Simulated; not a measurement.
# Be2C: lattice vibrations and screening, part 2 of 2

Aim: for Be2C, relax the cell, relax to small forces and stress and compute the phonons at Γ and, if it has a gap, its response to an electric field.

DFT PBEsol, scalar-relativistic, plane waves, PAW.

## (5) Phonons at the zone centre

Contents of input.yaml:

```yaml
crystal:
  lattice:
    - [0.0, 2.1553573597, 2.1553573597]
    - [2.1553573597, 0.0, 2.1553573597]
    - [2.1553573597, 2.1553573597, 0.0]
  atoms:
    - { symbol: Be, position: [0.25, 0.25, 0.25] }
    - { symbol: Be, position: [0.75, 0.75, 0.75] }
    - { symbol: C, position: [0.0, 0.0, 0.0] }
basis:
  ecutwfc: 420
kpoints:
  mp_grid: { grid: [12, 12, 12] }
hamiltonian:
  xc: pbesol
scf:
  occupations: { method: fixed }
output:
  eigenvalues: true
phonons:
  method: dfpt
  dielectric: true
  rigid_motions: translations
  raman: true
  eigenvectors: true
```

On the command line:

```
> dft run input.yaml --threads 1 --pin off --max-ram 2560MiB --backend cpu --events-out ev --progress --plain --runs-dir out
```

Log:

```text
Warning: RAYON_NUM_THREADS=1 ignored (pool sized by the plan → 1); use --threads N
Engine: dft, x86_64-unknown-linux-gnu
Pseudopotentials: kind: paw
Pseudopotential: Be, paw, valence charge 2, recommended cutoff 420 eV (normal), Be.paw
Pseudopotential: C, paw, valence charge 4, recommended cutoff 420 eV (normal), C.paw
Functional definition: PBEsol
  exchange = pbesol_x
  correlation = pbesol_c
Crystal: 3 atoms, lattice volume = 20.026 Å³
Basis set: ecut = 420 eV, 387 PW (Γ), exchange–correlation on 48×48×48 points (8 copies of the dense FFT grid, shifted against one another)
Bands: 8, of which v1, the nominal top of the filled ones, is band 4 counted from 1 (3 counted from 0)
Symmetry: 48 space group operations
k-points: 280 of 1728 (irreducible under 4 space group operations, time reversal used)
Non-local potential: Be, projectors of the file, l = 0: 2, l = 1: 2, l = 2: 1
Non-local potential: C, projectors of the file, l = 0: 2, l = 1: 2, l = 2: 1
PAW form: soft (Blöchl's): semilocal exchange-correlation on the pseudo side does not see the compensation charge
PAW frozen core: Be, regenerated for the run's functional, and the local potential with it (the file was generated under x = pbe(κ = 0.804, μ = 0.2195149727645171), c = pbe(β = 0.06672455060314922))
PAW frozen core: C, regenerated for the run's functional, and the local potential with it (the file was generated under x = pbe(κ = 0.804, μ = 0.2195149727645171), c = pbe(β = 0.06672455060314922))
PAW one-centre angular grid: Be, 110 points (default); XC on 64 Gauss nodes
PAW one-centre angular grid: C, 110 points (default); XC on 64 Gauss nodes
Initial density: superposition of atomic densities (neutral atoms: chi_scale 0, normalization atom), corrected by the library's trained network
Initial wavefunctions: pseudopotential atomic-orbital guess
Functional: x = pbesol(κ = 0.804, μ = 0.12345679012345678), c = pbesol(β = 0.046)
SCF iter   1: F=—  HF=-428.171051 eV  |F-HF|=—  |Δ(HF+E_count)|=         —  Δρ=5.27e-3  dr2=6.74e-3  ethr=1.77e-3  ⟨swp⟩=4.4  Hψ=15019  notcnv=0  defer=287
preconditioner: auto → none  [insulator: Δε(μ)=1.014 eV  Ē_g=13.969 eV  n_scr=0 (ndim 8)  ℏωp=23.5 eV  f_vac=0.000  ε∞_Penn≈3.8]
SCF iter   2: F=—  HF=-428.169002 eV  |F-HF|=—  |Δ(HF+E_count)|=   2.05e-3  Δρ=1.30e-3  dr2=2.49e-4  ethr=8.42e-5  ⟨swp⟩=2.3  Hψ=5278  notcnv=0  defer=556
SCF iter   3: F=—  HF=-428.168888 eV  |F-HF|=—  |Δ(HF+E_count)|=   1.14e-4  Δρ=4.16e-4  dr2=2.21e-5  ethr=3.11e-6  ⟨swp⟩=2.6  Hψ=3383  notcnv=0  defer=460
SCF iter   4: F=—  HF=-428.168863 eV  |F-HF|=—  |Δ(HF+E_count)|=   2.47e-5  Δρ=3.96e-5  dr2=1.26e-7  ethr=2.76e-7  ⟨swp⟩=2.0  Hψ=3140  notcnv=0  defer=17
SCF iter   5: F=—  HF=-428.168865 eV  |F-HF|=—  |Δ(HF+E_count)|=   1.13e-6  Δρ=3.19e-6  dr2=1.92e-9  ethr=1.58e-9  ⟨swp⟩=2.6  Hψ=3453  notcnv=0
SCF iter   6: F=-428.168865 eV  HF=-428.168865 eV  |F-HF|=1.14e-13  |Δ(HF+E_count)|=  6.87e-10  Δρ=7.21e-8  dr2=4.17e-13  ethr=1.25e-12  ⟨swp⟩=6.9  Hψ=11909  notcnv=0
SCF 1 converged in 6 iterations: F = -428.168865 eV  dr2 = 4.17e-13
NSCF: frozen V_eff on 8 k-points
DFPT response loops at Γ: preconditioner auto → none (the input reference at scf.mixing.eps_inf says where Resta's filter doesn't serve); β = 0.50; Broyden in place of MSR1
── the response to a field inside a basis, on 12×12×12 k-points: an SCF that follows is theirs, and a resumed run solves both again ──
Bands: 5, of which v1, the nominal top of the filled ones, is band 4 counted from 1 (3 counted from 0)
k-points: 182
Initial density: handed on by an earlier stage of this run
Initial wavefunctions: pseudopotential atomic-orbital guess (no wavefunctions were taken with the density)
Eigensolver: Dense (182 Hₖ)
SCF iter   1: F=—  HF=-428.170142 eV  |F-HF|=—  |Δ(HF+E_count)|=         —  Δρ=3.63e-4  dr2=4.27e-6  ethr=1.00e-1
preconditioner: auto → none  [insulator: Δε(μ)=1.258 eV  Ē_g=10.968 eV  n_scr=0 (ndim 8)  ℏωp=23.5 eV  f_vac=0.000  ε∞_Penn≈5.6]
SCF iter   2: F=—  HF=-428.170144 eV  |F-HF|=—  |Δ(HF+E_count)|=   2.09e-6  Δρ=1.78e-4  dr2=9.33e-7  ethr=5.34e-8
SCF iter   3: F=—  HF=-428.170145 eV  |F-HF|=—  |Δ(HF+E_count)|=   8.58e-7  Δρ=4.79e-5  dr2=1.69e-7  ethr=1.17e-8
SCF iter   4: F=—  HF=-428.170145 eV  |F-HF|=—  |Δ(HF+E_count)|=   9.19e-9  Δρ=2.65e-6  dr2=5.16e-10  ethr=2.11e-9
SCF iter   5: F=-428.170145 eV  HF=-428.170145 eV  |F-HF|=2.27e-13  |Δ(HF+E_count)|=  6.80e-11  Δρ=3.90e-8  dr2=1.13e-13  ethr=6.46e-12
SCF 1 converged in 5 iterations: F = -428.170145 eV  dr2 = 1.13e-13
DFPT response loops at Γ: mixed as the last ones told, above
DFPT response loops at Γ: mixed as the last ones told, above
SCF converged after 6 iterations
Free energy (F): -428.168865 eV
Harris-Foulkes:  -428.168865 eV  (|F-HF|=1.14e-13)
Internal energy: -428.168865 eV  (E = F + TS)
E sigma→0 (E₀):  -428.168865 eV
Fermi energy:    9.691309 eV
--- Per-component energies (eV) ---
  E_band       = 25.597830
  E_kinetic    = 135.757409
  E_local      = -86.312581  (includes V_loc(G=0)·N_el)
  E_nonlocal   = 35.432869
  E_hartree    = 26.928617
  E_xc         = -88.959536
  E_vxc        = -103.586990  (∫ρ·V_xc dr)
  E_paw        = -209.849122  (= ΣΔE_a)
  E_vpaw       = -9.550119  (= ΣTr[D̂ρ^β])
  E_aug_tail   = 0.000007  (compensation charges beyond the density's cutoff)
  E_ewald      = -241.206690
  E_core_change = 0.040163  (= ΣΔE_core)
  E_smearing   = -0.000000  (= −TS)
  E_closure    = 0.000000  (closes the sum)
  Σ components = -428.168865   (vs F -428.168865, Δ=0.00e0)
--- Band table (eV; the first three rows and the last of 280) ---
  k-point 0: bands = ["-5.4253", "9.6913", "9.6913", "9.6913", "13.8082", "13.8082", "13.8082", "16.5316"]
  k-point 1: bands = ["-5.3136", "8.6978", "9.4660", "9.4660", "14.1354", "14.1354", "14.4660", "16.7854"]
  k-point 2: bands = ["-4.9811", "6.7972", "8.9863", "8.9863", "14.7928", "14.7928", "15.3446", "17.5044"]
  k-point 279: bands = ["-1.4255", "3.3103", "3.7268", "3.7268", "15.3600", "17.8836", "19.3034", "19.3034"]
--- Phonons (Γ-DFPT): 2 representative perturbations + reference, on 280 of 1728 k-points (Σ response iterations 5) ---
  k mesh reduced under 4 symmetry operations, with k and −k counted as one. Each operation leaves every solved perturbation unchanged. A smaller set is not considered because the run solves the response to a homogeneous field
  ASR residual: 2.674e-5 → 0.000e0 eV/Å²; symmetrization residual: 4.027e-7 eV/Å²
  ASR residual per site (eV/Å²): 2.51e-6 2.51e-6 2.67e-5
  Γ frequencies (cm⁻¹): 0.00 0.00 0.00 653.99 653.99 653.99 708.40 708.40 708.40
  ε∞ (high-frequency dielectric tensor):
        6.982404     0.000000    -0.000000
        0.000000     6.982404    -0.000000
       -0.000000    -0.000000     6.982404
  ε⁰ (static dielectric tensor: ions relaxed, cell fixed):
       14.422780     0.000000     0.000000
        0.000000    14.422780     0.000000
        0.000000     0.000000    14.422780
  ε⁰ − ε∞ (ionic part):
        7.440376     0.000000     0.000000
        0.000000     7.440376     0.000000
        0.000000     0.000000     7.440376
  softest optical mode at Γ: 653.99 cm⁻¹; the repairs (sum rule, projections) moved no ω² at Γ by more than (0.85 cm⁻¹)²
  Born effective charges Z* (e; rows j = field, columns β = displacement):
    site 0:
         1.52765   -0.00000   -0.00000
         0.00000    1.52765   -0.00000
        -0.00000    0.00000    1.52765
    site 1:
         1.52765   -0.00000   -0.00000
         0.00000    1.52765    0.00000
        -0.00000   -0.00000    1.52765
    site 2:
        -3.05530    0.00000    0.00000
        -0.00000   -3.05530   -0.00000
         0.00000    0.00000   -3.05530
  Z* charge neutrality: 5.726e-4 e pre-enforcement
  solved inside a basis spanned on kpoints, on 12×12×12 k-points transformed towards the longest dipole: ε∞ is read to err by 1.9e-2, Z* by 1.1e-2 e (field_mesh: kpoints solves on kpoints); Z* is corrected for what the basis lacks
  Raman tensors (in the event stream and the table raman_tensors.tsv): an entry may err by 3.0e-4 Å², one of the second-order susceptibility by 4.0e-20 pm/V (basis, points and sum rule); their sum over the sites missed zero by 2.220e-16 Å² ahead of its enforcement
  optical modes at Γ without the LO–TO term, one row a degenerate level:
      ω (cm⁻¹)  modes    IR ((D/Å)²/amu)  static Raman (Å⁴/amu)  depolarisation
        653.99      3            89.6365                 0.0000               —
        708.40      3             0.0000                 2.1136           0.750
  optical modes at Γ + LO–TO along q̂ = [1.0000, 0.0000, 0.0000]:
      ω (cm⁻¹)  modes    IR ((D/Å)²/amu)  static Raman (Å⁴/amu)  depolarisation
        653.99      2            59.7577                 0.0000               —
        708.40      3             0.0000                 2.1136           0.750
        939.92      1            29.8788                 0.0000               —
  optical modes at Γ + LO–TO along q̂ = [0.0000, 1.0000, 0.0000]:
      ω (cm⁻¹)  modes    IR ((D/Å)²/amu)  static Raman (Å⁴/amu)  depolarisation
        653.99      2            59.7577                 0.0000               —
        708.40      3             0.0000                 2.1136           0.750
        939.92      1            29.8788                 0.0000               —
  optical modes at Γ + LO–TO along q̂ = [0.0000, 0.0000, 1.0000]:
      ω (cm⁻¹)  modes    IR ((D/Å)²/amu)  static Raman (Å⁴/amu)  depolarisation
        653.99      2            59.7577                 0.0000               —
        708.40      3             0.0000                 2.1136           0.750
        939.92      1            29.8788                 0.0000               —
```

It took 2 min on 1 thread of Intel Xeon Platinum 8488C (Sapphire Rapids), shared host; peak memory 0.78 GiB.

The optical modes at Γ, the three translations left out and without the macroscopic field of LO modes (i: imaginary):

```
cm⁻¹  modes  IR intensity ((D/Å)²/amu)  Raman activity (Å⁴/amu)
 654      3                      89.64                      0.0
 708      3                       0.00                      2.1
```

Displacements in the lowest optical mode (654 cm⁻¹), eigenvector over the root of the mass, scaled so that the longest move is 1. It is one member of a degenerate level, so its direction within the level is arbitrary.

```
atom     x      y      z
 Be1  0.00   0.20   0.63
 Be2  0.00   0.20   0.63
  C3  0.00  -0.30  -0.95
```

Displacements in the highest mode (708 cm⁻¹), eigenvector over the root of the mass, scaled so that the longest move is 1. It is one member of a degenerate level, so its direction within the level is arbitrary.

```
atom     x      y      z
 Be1  0.00  -0.08  -1.00
 Be2  0.00   0.08   1.00
  C3  0.00   0.00   0.00
```

Diagonal Born charges in e, distinct sites:

```
atom   Z*xx   Z*yy   Z*zz   mean
 Be1   1.53   1.53   1.53   1.53
  C3  -3.06  -3.06  -3.06  -3.06
```

Each polar mode adds Δε = (4.92064×10⁷/V)·S/ν² along x (S its oscillator strength in e²/amu, ν in cm⁻¹, V = 20.03 Å³):

```
ν (cm⁻¹)    S_xx    Δε
   654.0  1.2951  7.44
```

The sum is 7.44; with ε∞,xx = 6.98 that makes 14.42, and the run's static tensor has 14.42.

For a wave vector along x the longitudinal modes lie at 940 cm⁻¹. The Lyddane–Sachs–Teller product Π(ν_LO/ν_TO)² = 2.07 matches ε0/ε∞ = 2.07.

## (6) Summary of results

This closing draws on all 2 parts. Changes of volume or cell count from the first structure of part 1.

| quantity | value |
| --- | --- |
| relaxed cell (conventional) | a = 4.311 Å, b = 4.311 Å, c = 4.311 Å, α = 90.00°, β = 90.00°, γ = 90.00° |
| space group (0.01 Å) | Fm-3m (No. 225) |
| volume | 6.68 Å³/atom |
| formation energy (elements from runs with the same settings, not shown) | -0.26 eV/atom |
| optical modes at Γ (without the LO field) | 654 to 708 cm⁻¹ |
| ε∞, principal values | 6.98 |
| ε0 with the ions free | 14.4 |
| mean Born charges | Be +1.53, C -3.06 e |
| LO modes for q along x | 940 cm⁻¹ |

What this shows: Relaxation lowered the volume by 1.3 %. The start is a reported cell, which holds thermal expansion that this zero-temperature run lacks. A measured lattice constant a of Be2C is 4.339 Å (a printed reference work, data compilation); the calculated 4.311 Å misses it by -0.7 %. That is the cell relaxed with PBEsol, without thermal expansion or zero-point motion. No zone-centre mode is imaginary. That tests stability at Γ alone. Of the static screening, 52 % comes from the ions' motion.
